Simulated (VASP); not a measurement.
Crystal: TaTe4.

```
Ta Te
1.0
     6.63093    0.00000    0.00000
     0.00000    6.63093    0.00000
     0.00000    0.00000    6.93026
Ta Te
2 8
Direct
  0.00000 0.00000 0.25000
  0.00000 0.00000 0.75000
  0.32085 0.13785 0.00000
  0.67915 0.86215 0.00000
  0.13785 0.32085 0.50000
  0.67915 0.13785 0.50000
  0.32085 0.86215 0.50000
  0.86215 0.67915 0.50000
  0.86215 0.32085 0.00000
  0.13785 0.67915 0.00000
```

The cell is a database's computed one.

| Item | Value |
| --- | --- |
| Program | VASP 6.6.1 |
| Task | relaxation of cell and atoms |
| Functional | PBEsol |
| Potentials or basis | VASP PAW PBE potentials, release 64 (Ta_pv, Te) |
| Cutoff | 600 eV |
| k mesh | 4 × 4 × 4 |
| Occupations | gaussian, width 0.02 eV |
| Spin | no spin polarisation |

At the start: pressure -2.3 GPa; volume 30.47 Å³/atom.

Problem. Where does the relaxation end?

Solution. Over 11 steps the energy falls by 12.1 meV/atom and the volume is 28.76 Å³/atom (-5.6 %); space group P4/mcc (No. 124, to 0.05 Å).

Step by step:
```
step  energy change (eV)  largest force (eV/Å)  pressure (GPa)  volume (Å³)
   1              0.0000                0.1217           -2.32       304.72
   2              0.0054                0.5748            2.64       285.70
   3             -0.0736                0.2308           -0.04       295.15
   4             -0.0918                0.1771           -0.05       293.53
   5             -0.1056                0.0811           -0.05       290.41
   6             -0.1185                0.0253           -0.03       288.56
   7             -0.1207                0.0229           -0.01       287.43
   8             -0.1209                0.0102            0.05       287.33
   9             -0.1210                0.0093            0.06       287.31
  10             -0.1210                0.0043           -0.04       287.70
  11             -0.1210                0.0016            0.00       287.56
```

Final structure:
```
CELL_PARAMETERS angstrom
6.50967 0.00000 0.00000
0.00000 6.50967 0.00000
0.00000 0.00000 6.78592
ATOMIC_POSITIONS crystal
Ta 0.00000 0.00000 0.25000
Ta 0.00000 0.00000 0.75000
Te 0.32412 0.14440 0.00000
Te 0.67588 0.85560 0.00000
Te 0.14440 0.32412 0.50000
Te 0.67588 0.14440 0.50000
Te 0.32412 0.85560 0.50000
Te 0.85560 0.67588 0.50000
Te 0.85560 0.32412 0.00000
Te 0.14440 0.67588 0.00000
```

Caveat: the PAW data sets were made with another functional, which shifts forces and pressure a little.

The PBEsol cell relaxation behind this (10 atoms in its input) took 40 min of wall time on one MPI rank of Intel Xeon Platinum 8375C (Ice Lake). Launch command: `mpirun -np 1 vasp_std > vasp.out`. The host was shared with other jobs, which can slow a run.
